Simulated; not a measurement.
# GaAs: levels of theory

Aim: for GaAs, compare levels of theory.

Method: DFT PBE, spin-orbit coupling, plane waves, PAW, and further levels as typed in the inputs.

**The experiment to reproduce.**

“Evidence of valence band perturbations in GaAsN/GaAs(001): A combined variable-angle spectroscopic ellipsometry and modulated photoreflectance investigation”, 2008, arxiv:0805.2212 reports, for a bulk crystal of GaAs at 300 K: band gap 1.412 ± 0.01 eV (direct).

The runs below are set against these values where they give the same quantity.

**1. Starting point**

Symmetry: F-43m, No. 216, cubic system. The conventional cell has a = 5.653 Å, b = 5.653 Å, c = 5.653 Å, α = 90.00°, β = 90.00°, γ = 90.00°. Ga (site symmetry -43m) has 4 As at 2.45 Å as nearest neighbours. As (site symmetry -43m) has 4 Ga at 2.45 Å as nearest neighbours.

As a file:

```
Ga As
1.0
     0.00000    2.82650    2.82650
     2.82650    0.00000    2.82650
     2.82650    2.82650    0.00000
Ga As
1 1
Cartesian
  0.0000 0.0000 0.0000
  1.4132 1.4132 1.4132
```

**2. Single point: GaAs**

Contents of input.yaml:

```yaml
crystal:
  lattice:
    - [0.0, 2.8265, 2.8265]
    - [2.8265, 0.0, 2.8265]
    - [2.8265, 2.8265, 0.0]
  atoms:
    - { symbol: Ga, position: [0.0, 0.0, 0.0] }
    - { symbol: As, position: [0.25, 0.25, 0.25] }
scf:
  occupations: { method: gaussian, width: 0.03 }
output:
  eigenstates:
    kpoints:
      - [0.0, 0.0, 0.0]
      - [0.05, 0.05, 0.05]
      - [0.1, 0.1, 0.1]
      - [0.15, 0.15, 0.15]
      - [0.2, 0.2, 0.2]
      - [0.25, 0.25, 0.25]
      - [0.3, 0.3, 0.3]
      - [0.35, 0.35, 0.35]
      - [0.4, 0.4, 0.4]
      - [0.45, 0.45, 0.45]
      - [0.5, 0.5, 0.5]
      - [0.5, 0.5, 0.0]
      - [0.25, 0.5, 0.5]
      - [0.2, 0.45, 0.45]
      - [0.3, 0.55, 0.55]
hamiltonian:
  xc: pbe
kpoints:
  mp_grid: { grid: [10, 10, 10] }
magnetization:
  noncollinear: true
  spin_orbit: true
```

Run with:

```sh
dft run input.yaml --threads 4 --pin off --max-ram 10240MiB --backend cpu --events-out ev --progress --plain --runs-dir out
```

Standard output:

```text
Warning: RAYON_NUM_THREADS=4 ignored (pool sized by the plan → 4); use --threads N
Engine: dft, x86_64-unknown-linux-gnu
Pseudopotentials: kind: paw_fr
Pseudopotential: Ga, paw_fr, valence charge 13, recommended cutoff 420 eV (normal), Ga.paw#standard-fr
Pseudopotential: As, paw_fr, valence charge 15, recommended cutoff 420 eV (normal), As.paw#standard-fr
Functional definition: PBE
  parameter kappa = 0.804
  parameter beta = 0.06672455060314922
  exchange = pbe_x(kappa = kappa, mu = beta*pi^2/3)
  correlation = pbe_c(beta = beta)
non-collinear run that drives no moment, with spin-orbit: no starting moment large enough to seed its density (crystal.atoms[].spin), no starting occupations that ask for one, no magnetisation constraint and no magnetic field, so the semilocal B_xc is pinned to zero
Crystal: 2 atoms, lattice volume = 45.162 Å³
Basis set: ecut = 420 eV, 893 PW (Γ)
Bands: 36, of which v1, the nominal top of the filled ones, is band 28 counted from 1 (27 counted from 0)
Symmetry: 24 space group operations + 24 with time reversal
Magnetic group: BNS 216.75 (UNI 1577), of the structure as read, at distance tolerance 3.6e-5 Å
k-points: 47 of 1000 (time reversal used)
Projection manifold: j_resolved (fully-relativistic pseudo-atomic orbitals)
Non-local potential: Ga, projectors of the file, l = 0: 2, l = 1: 4, l = 2: 6, l = 3: 2
Non-local potential: As, projectors of the file, l = 0: 2, l = 1: 4, l = 2: 6, l = 3: 2
PAW form: soft (Blöchl's): semilocal exchange-correlation on the pseudo side does not see the compensation charge
PAW one-centre angular grid: Ga, 590 points (default); XC on 64 Gauss nodes
PAW one-centre angular grid: As, 590 points (default); XC on 64 Gauss nodes
Initial density: superposition of atomic densities (chi_scale 0.1, normalization cell, long waves kept (reshape's long-wave potential 0.00 eV rms))
Initial wavefunctions: pseudopotential atomic-orbital guess
Functional: x = pbe(κ = 0.804, μ = 0.2195149727645171), c = pbe(β = 0.06672455060314922)
SCF iter   1: F=—  HF=-8640.116074 eV  |F-HF|=—  |Δ(HF+E_count)|=         —  Δρ=3.85e-2  dr2=4.18e-1  dr2_m=0.00e0 (ungated)  ethr=3.10e-3  |M|=0.00e0 ∫|m|=0.00e0 μB  |m|>n=0.0e0 m-floor=0.0e0 τ_xc=0.0e0  β_m=0.30  ⟨swp⟩=7.3  Hψ=7912  notcnv=0
preconditioner: auto → none  [insulator: Δε(μ)=0.385 eV  Ē_g=15.754 eV  σ=0.030 eV  W_gap=1.00  n_scr=14 (ndim 8)  ℏωp=23.4 eV  f_vac=0.001  D(μ)=0.00/eV (n_scr^D=0)  ε∞_Penn≈3.2]
SCF iter   2: F=—  HF=-8640.071404 eV  |F-HF|=—  |Δ(HF+E_count)|=   4.47e-2  Δρ=2.52e-2  dr2=1.81e-1  dr2_m=0.00e0 (ungated)  ethr=1.49e-3  |M|=0.00e0 ∫|m|=0.00e0 μB  |m|>n=0.0e0 m-floor=0.0e0 τ_xc=0.0e0  β_m=0.58  ⟨swp⟩=2.0  Hψ=2286  notcnv=0  defer=146
SCF iter   3: F=—  HF=-8640.050461 eV  |F-HF|=—  |Δ(HF+E_count)|=   2.09e-2  Δρ=5.33e-3  dr2=6.69e-3  dr2_m=0.00e0 (ungated)  ethr=6.45e-4  |M|=0.00e0 ∫|m|=0.00e0 μB  |m|>n=0.0e0 m-floor=0.0e0 τ_xc=0.0e0  β_m=0.48  ⟨swp⟩=3.0  Hψ=2616  notcnv=0  defer=150
SCF iter   4: F=—  HF=-8640.045122 eV  |F-HF|=—  |Δ(HF+E_count)|=   5.34e-3  Δρ=1.11e-3  dr2=2.00e-4  dr2_m=0.00e0 (ungated)  ethr=2.39e-5  |M|=0.00e0 ∫|m|=0.00e0 μB  |m|>n=0.0e0 m-floor=0.0e0 τ_xc=0.0e0  β_m=0.62  ⟨swp⟩=2.0  Hψ=2614  notcnv=0  defer=150
SCF iter   5: F=—  HF=-8640.045194 eV  |F-HF|=—  |Δ(HF+E_count)|=   7.18e-5  Δρ=2.84e-4  dr2=2.34e-5  dr2_m=0.00e0 (ungated)  ethr=7.15e-7  |M|=0.00e0 ∫|m|=0.00e0 μB  |m|>n=0.0e0 m-floor=0.0e0 τ_xc=0.0e0  β_m=0.61  ⟨swp⟩=2.0  Hψ=2828  notcnv=0  defer=150
SCF iter   6: F=—  HF=-8640.045198 eV  |F-HF|=—  |Δ(HF+E_count)|=   4.52e-6  Δρ=8.92e-5  dr2=2.37e-6  dr2_m=0.00e0 (ungated)  ethr=8.36e-8  |M|=0.00e0 ∫|m|=0.00e0 μB  |m|>n=0.0e0 m-floor=0.0e0 τ_xc=0.0e0  β_m=0.64  ⟨swp⟩=2.0  Hψ=2864  notcnv=0  defer=150
SCF iter   7: F=-8640.045199 eV  HF=-8640.045198 eV  |F-HF|=7.46e-8  |Δ(HF+E_count)|=   1.88e-7  Δρ=1.77e-5  dr2=9.05e-8  dr2_m=0.00e0 (ungated)  ethr=3.57e-10  |M|=0.00e0 ∫|m|=0.00e0 μB  |m|>n=0.0e0 m-floor=0.0e0 τ_xc=0.0e0  ⟨swp⟩=6.9  Hψ=6547  notcnv=0
SCF 1 converged in 7 iterations: F = -8640.045199 eV  dr2 = 9.05e-8
NSCF: frozen V_eff on 15 k-points
SCF converged after 7 iterations
Magnetization: |M| = 0.0000 μB,  M = (+0.0000, +0.0000, +0.0000) μB
Absolute magnetization: 0.0000 μB (∫|m|)
  site 0: m = (+0.0000, +0.0000, +0.0000) μB, |m| = 0.0000 μB  (R = 1.01 Å)
  site 1: m = (+0.0000, +0.0000, +0.0000) μB, |m| = 0.0000 μB  (R = 1.01 Å)
Free energy (F): -8640.045199 eV
Harris-Foulkes:  -8640.045198 eV  (|F-HF|=7.46e-8)
Internal energy: -8640.045199 eV  (E = F + TS)
E sigma→0 (E₀):  -8640.045199 eV
Fermi energy:    8.502957 eV
--- Per-component energies (eV) ---
  E_band       = -311.796444
  E_kinetic    = 219.539600
  E_local      = -3914.954605  (includes V_loc(G=0)·N_el)
  E_nonlocal   = -245.381123
  E_hartree    = 1973.230170
  E_xc         = -148.533198
  E_vxc        = -137.565782  (∫ρ·V_xc dr)
  E_paw        = -3824.883939  (= ΣΔE_a)
  E_vpaw       = -179.889003  (= ΣTr[D̂ρ^β])
  E_aug_tail   = -0.000139  (compensation charges beyond the density's cutoff)
  E_ewald      = -2699.061965
  E_smearing   = -0.000000  (= −TS)
  E_closure    = 0.000000  (closes the sum)
  Σ components = -8640.045199   (vs F -8640.045199, Δ=0.00e0)
--- Band table (eV; the first three rows and the last of 47) ---
  k-point 0: bands = ["-27.3741", "-27.3741", "-27.3741", "-27.3741", "-26.6513", "-26.6513", "-26.6453", "-26.6453", "-26.6453", "-26.6453", "-6.8378", "-6.8378", "-6.8378", "-6.8378", "-6.4129", "-6.4129", "-6.3596", "-6.3596", "-6.3596", "-6.3596", "-4.5412", "-4.5412", "7.9621", "7.9621", "8.2968", "8.2968", "8.2968", "8.2968", "8.7076", "8.7076", "11.8022", "11.8022", "11.9883", "11.9883", "11.9883", "11.9883"]
  k-point 1: bands = ["-27.3740", "-27.3740", "-27.3740", "-27.3740", "-26.6512", "-26.6512", "-26.6453", "-26.6453", "-26.6452", "-26.6452", "-6.8400", "-6.8400", "-6.8392", "-6.8352", "-6.4146", "-6.4146", "-6.3627", "-6.3627", "-6.3601", "-6.3557", "-4.4233", "-4.4233", "6.6674", "6.6674", "7.9211", "7.9211", "8.1347", "8.1372", "9.6695", "9.6695", "12.0736", "12.0736", "12.2060", "12.2060", "12.2253", "12.2266"]
  k-point 2: bands = ["-27.3740", "-27.3740", "-27.3738", "-27.3738", "-26.6511", "-26.6511", "-26.6453", "-26.6453", "-26.6450", "-26.6449", "-6.8461", "-6.8461", "-6.8391", "-6.8326", "-6.4184", "-6.4184", "-6.3696", "-6.3696", "-6.3569", "-6.3497", "-4.0851", "-4.0851", "4.8894", "4.8894", "7.5780", "7.5780", "7.7884", "7.7918", "9.7740", "9.7740", "12.5586", "12.5586", "12.6855", "12.6872", "13.3540", "13.3540"]
  k-point 46: bands = ["-27.3737", "-27.3735", "-27.3733", "-27.3733", "-26.6505", "-26.6502", "-26.6448", "-26.6448", "-26.6447", "-26.6446", "-6.9021", "-6.8576", "-6.8172", "-6.8096", "-6.4777", "-6.3935", "-6.3679", "-6.3628", "-6.3480", "-6.3418", "-1.9865", "-1.9859", "1.5159", "1.5681", "4.6605", "4.7776", "4.8853", "4.9233", "12.0745", "12.1247", "12.1920", "12.2864", "14.4679", "14.5320", "14.8681", "14.9129"]
```

It took 10 s on 4 threads of Intel Xeon Platinum 8259CL at 2.50GHz (Skylake/Cascade Lake), shared host; peak memory 0.61 GiB.

**3. Single point: LDA with spin-orbit coupling**

Edit input.yaml of step 2 so:

```diff
@@ -29,3 +29,3 @@
 hamiltonian:
-  xc: pbe
+  xc: lda
 kpoints:
```

Run with:

```sh
dft run input.yaml --threads 4 --pin off --max-ram 10240MiB --backend cpu --events-out ev --progress --plain --runs-dir out
```

Standard output:

```text
Warning: RAYON_NUM_THREADS=4 ignored (pool sized by the plan → 4); use --threads N
[... 4 set-up lines as earlier in the session ...]
Functional definition: SPW92
  exchange = slater_x
  correlation = pw_c
non-collinear run that drives no moment, with spin-orbit: no starting moment large enough to seed its density (crystal.atoms[].spin), no starting occupations that ask for one, no magnetisation constraint and no magnetic field, so the semilocal B_xc is pinned to zero
Crystal: 2 atoms, lattice volume = 45.162 Å³
Basis set: ecut = 420 eV, 893 PW (Γ)
Bands: 36, of which v1, the nominal top of the filled ones, is band 28 counted from 1 (27 counted from 0)
[... 1 set-up line as earlier in the session ...]
Magnetic group: BNS 216.75 (UNI 1577), of the structure as read, at distance tolerance 3.6e-5 Å
k-points: 47 of 1000 (time reversal used)
Projection manifold: j_resolved (fully-relativistic pseudo-atomic orbitals)
[... 3 set-up lines as earlier in the session ...]
PAW frozen core: Ga, regenerated for the run's functional, and the local potential with it (the file was generated under x = pbe(κ = 0.804, μ = 0.2195149727645171), c = pbe(β = 0.06672455060314922))
PAW frozen core: As, regenerated for the run's functional, and the local potential with it (the file was generated under x = pbe(κ = 0.804, μ = 0.2195149727645171), c = pbe(β = 0.06672455060314922))
[... 4 set-up lines as earlier in the session ...]
Functional: x = slater, c = lda
SCF iter   1: F=—  HF=-8481.622760 eV  |F-HF|=—  |Δ(HF+E_count)|=         —  Δρ=3.67e-2  dr2=4.29e-1  dr2_m=0.00e0 (ungated)  ethr=3.10e-3  |M|=0.00e0 ∫|m|=0.00e0 μB  |m|>n=0.0e0 m-floor=0.0e0 τ_xc=0.0e0  β_m=0.30  ⟨swp⟩=7.4  Hψ=8060  notcnv=0
preconditioner: auto → none  [insulator: Δε(μ)=0.221 eV  Ē_g=15.777 eV  σ=0.030 eV  W_gap=1.00  n_scr=14 (ndim 8)  ℏωp=23.4 eV  f_vac=0.001  D(μ)=0.00/eV (n_scr^D=0)  ε∞_Penn≈3.2]
SCF iter   2: F=—  HF=-8481.537089 eV  |F-HF|=—  |Δ(HF+E_count)|=   8.57e-2  Δρ=2.36e-2  dr2=1.74e-1  dr2_m=0.00e0 (ungated)  ethr=1.53e-3  |M|=0.00e0 ∫|m|=0.00e0 μB  |m|>n=0.0e0 m-floor=0.0e0 τ_xc=0.0e0  β_m=0.56  ⟨swp⟩=2.0  Hψ=2295  notcnv=0  defer=146
SCF iter   3: F=—  HF=-8481.484938 eV  |F-HF|=—  |Δ(HF+E_count)|=   5.22e-2  Δρ=4.98e-3  dr2=5.13e-3  dr2_m=0.00e0 (ungated)  ethr=6.21e-4  |M|=0.00e0 ∫|m|=0.00e0 μB  |m|>n=0.0e0 m-floor=0.0e0 τ_xc=0.0e0  β_m=0.47  ⟨swp⟩=3.0  Hψ=2604  notcnv=0  defer=146
SCF iter   4: F=—  HF=-8481.480758 eV  |F-HF|=—  |Δ(HF+E_count)|=   4.18e-3  Δρ=1.29e-3  dr2=2.83e-4  dr2_m=0.00e0 (ungated)  ethr=1.83e-5  |M|=0.00e0 ∫|m|=0.00e0 μB  |m|>n=0.0e0 m-floor=0.0e0 τ_xc=0.0e0  β_m=0.63  ⟨swp⟩=2.0  Hψ=2622  notcnv=0  defer=146
SCF iter   5: F=—  HF=-8481.480694 eV  |F-HF|=—  |Δ(HF+E_count)|=   6.40e-5  Δρ=2.41e-4  dr2=2.17e-5  dr2_m=0.00e0 (ungated)  ethr=1.01e-6  |M|=0.00e0 ∫|m|=0.00e0 μB  |m|>n=0.0e0 m-floor=0.0e0 τ_xc=0.0e0  β_m=0.59  ⟨swp⟩=2.0  Hψ=2796  notcnv=0  defer=146
SCF iter   6: F=—  HF=-8481.480686 eV  |F-HF|=—  |Δ(HF+E_count)|=   7.98e-6  Δρ=7.71e-5  dr2=1.83e-6  dr2_m=0.00e0 (ungated)  ethr=7.74e-8  |M|=0.00e0 ∫|m|=0.00e0 μB  |m|>n=0.0e0 m-floor=0.0e0 τ_xc=0.0e0  β_m=0.61  ⟨swp⟩=2.0  Hψ=2888  notcnv=0  defer=146
SCF iter   7: F=—  HF=-8481.480685 eV  |F-HF|=—  |Δ(HF+E_count)|=   9.05e-7  Δρ=1.49e-5  dr2=4.85e-8  dr2_m=0.00e0 (ungated)  ethr=3.57e-10  |M|=0.00e0 ∫|m|=0.00e0 μB  |m|>n=0.0e0 m-floor=0.0e0 τ_xc=0.0e0  β_m=0.73  ⟨swp⟩=6.9  Hψ=6627  notcnv=0
SCF iter   8: F=-8481.480685 eV  HF=-8481.480685 eV  |F-HF|=4.98e-9  |Δ(HF+E_count)|=   1.90e-8  Δρ=2.82e-6  dr2=2.56e-9  dr2_m=0.00e0 (ungated)  ethr=1.73e-10  |M|=0.00e0 ∫|m|=0.00e0 μB  |m|>n=0.0e0 m-floor=0.0e0 τ_xc=0.0e0  ⟨swp⟩=3.8  Hψ=4414  notcnv=0
SCF 1 converged in 8 iterations: F = -8481.480685 eV  dr2 = 2.56e-9
NSCF: frozen V_eff on 15 k-points
SCF converged after 8 iterations
Magnetization: |M| = 0.0000 μB,  M = (+0.0000, +0.0000, +0.0000) μB
Absolute magnetization: 0.0000 μB (∫|m|)
  site 0: m = (+0.0000, +0.0000, +0.0000) μB, |m| = 0.0000 μB  (R = 1.01 Å)
  site 1: m = (+0.0000, +0.0000, +0.0000) μB, |m| = 0.0000 μB  (R = 1.01 Å)
Free energy (F): -8481.480685 eV
Harris-Foulkes:  -8481.480685 eV  (|F-HF|=4.98e-9)
Internal energy: -8481.480685 eV  (E = F + TS)
E sigma→0 (E₀):  -8481.480685 eV
Fermi energy:    8.077960 eV
--- Per-component energies (eV) ---
  E_band       = -323.644714
  E_kinetic    = 220.247376
  E_local      = -3926.495374  (includes V_loc(G=0)·N_el)
  E_nonlocal   = -238.164414
  E_hartree    = 1973.482505
  E_xc         = -147.928832
  E_vxc        = -138.389781  (∫ρ·V_xc dr)
  E_paw        = -3667.375212  (= ΣΔE_a)
  E_vpaw       = -187.805621  (= ΣTr[D̂ρ^β])
  E_aug_tail   = -0.000146  (compensation charges beyond the density's cutoff)
  E_ewald      = -2699.061965
  E_core_change = 3.815376  (= ΣΔE_core)
  E_smearing   = -0.000000  (= −TS)
  E_closure    = -0.000000  (closes the sum)
  Σ components = -8481.480685   (vs F -8481.480685, Δ=0.00e0)
--- Band table (eV; the first three rows and the last of 47) ---
  k-point 0: bands = ["-27.8470", "-27.8470", "-27.8470", "-27.8470", "-27.1214", "-27.1214", "-27.1151", "-27.1151", "-27.1151", "-27.1151", "-7.2703", "-7.2703", "-7.2703", "-7.2703", "-6.8428", "-6.8428", "-6.7901", "-6.7901", "-6.7901", "-6.7901", "-4.9088", "-4.9088", "7.6407", "7.6407", "7.9885", "7.9885", "7.9885", "7.9885", "8.1640", "8.1640", "11.4311", "11.4311", "11.6252", "11.6252", "11.6252", "11.6252"]
  k-point 1: bands = ["-27.8470", "-27.8470", "-27.8469", "-27.8469", "-27.1213", "-27.1213", "-27.1151", "-27.1151", "-27.1150", "-27.1150", "-7.2725", "-7.2725", "-7.2717", "-7.2678", "-6.8444", "-6.8444", "-6.7931", "-6.7931", "-6.7906", "-6.7863", "-4.7915", "-4.7915", "6.2778", "6.2778", "7.6015", "7.6015", "7.8251", "7.8275", "9.2054", "9.2054", "11.6987", "11.6987", "11.8202", "11.8202", "11.8626", "11.8639"]
  k-point 2: bands = ["-27.8469", "-27.8469", "-27.8467", "-27.8467", "-27.1211", "-27.1211", "-27.1152", "-27.1152", "-27.1148", "-27.1148", "-7.2782", "-7.2782", "-7.2716", "-7.2653", "-6.8480", "-6.8480", "-6.7999", "-6.7999", "-6.7874", "-6.7804", "-4.4546", "-4.4546", "4.5068", "4.5068", "7.2580", "7.2580", "7.4768", "7.4802", "9.3114", "9.3114", "12.1899", "12.1899", "12.3229", "12.3244", "12.9154", "12.9154"]
  k-point 46: bands = ["-27.8466", "-27.8464", "-27.8463", "-27.8462", "-27.1205", "-27.1203", "-27.1147", "-27.1146", "-27.1145", "-27.1145", "-7.3329", "-7.2894", "-7.2503", "-7.2428", "-6.9061", "-6.8235", "-6.7986", "-6.7933", "-6.7788", "-6.7727", "-2.3642", "-2.3631", "1.1394", "1.1922", "4.3218", "4.4427", "4.5456", "4.5850", "11.6609", "11.7137", "11.7864", "11.8861", "14.0471", "14.1136", "14.4580", "14.5051"]
```

Wall time 12 s (4 threads of Intel Xeon Platinum 8259CL at 2.50GHz (Skylake/Cascade Lake), shared host); peak memory 0.62 GiB.

[end of part 1 of 2]
